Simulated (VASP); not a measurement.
The system is ZnNi.

```xyz
2
Lattice="2.9083 0.0000 0.0000 0.0000 2.9083 0.0000 0.0000 0.0000 2.9083" Properties=species:S:1:pos:R:3 pbc="T T T"
Zn    1.4542    1.4542    1.4542
Ni    0.0000    0.0000    0.0000
```

* Program: VASP 6.6.1
* Task: single point
* Functional: PBE
* Potentials or basis: VASP PAW PBE potentials, release 64 (Zn, Ni)
* Cutoff: 520 eV
* k mesh: 9 × 9 × 9
* Occupations: fermi-dirac, width 0.05 eV
* Spin: collinear spin, ferromagnetic start
* Starting moments: [0.0, 1.0] μB

On this cell: pressure -1.9 GPa; largest force zero by symmetry; net moment 0.04 μB per cell; site moments Zn +0.00; Ni +0.04 μB; band gap on the k mesh none (metal or under the smearing width).

The same run follows on a disturbed copy (atoms moved at random, drawn with an rms of 0.05 Å):

```
Zn Ni
1.0
     2.90830    0.00000    0.00000
     0.00000    2.90830    0.00000
     0.00000    0.00000    2.90830
Zn Ni
1 1
Cartesian
  1.4766 1.5078 1.4558
  0.0491 0.0139 -0.0284
```

Q: What changes?

A: The energy (extrapolated to zero smearing) moves by +4.7 meV/atom; pressure -1.7 GPa; largest force 0.331 eV/Å; net moment 0.03 μB per cell; site moments Zn +0.00; Ni +0.03 μB; band gap on the k mesh none (metal or under the smearing width).

Forces on the atoms (eV/Å):
```
Zn   0.156 -0.232 -0.176
Ni  -0.156  0.232  0.176
```

Stress tensor (GPa, compression positive):
```
-1.65 -0.14 -0.11
-0.14 -1.72  0.16
-0.11  0.16 -1.66
```

Cost: of two timed runs behind this (PBE single point; inputs of 2 atoms), the shorter took 78 s of wall time and the longer 9.1 min, on one MPI rank of Intel Xeon Platinum 8488C (Sapphire Rapids). Launch command: `mpirun -np 1 vasp_std > vasp.out`. The hosts were shared with other jobs.
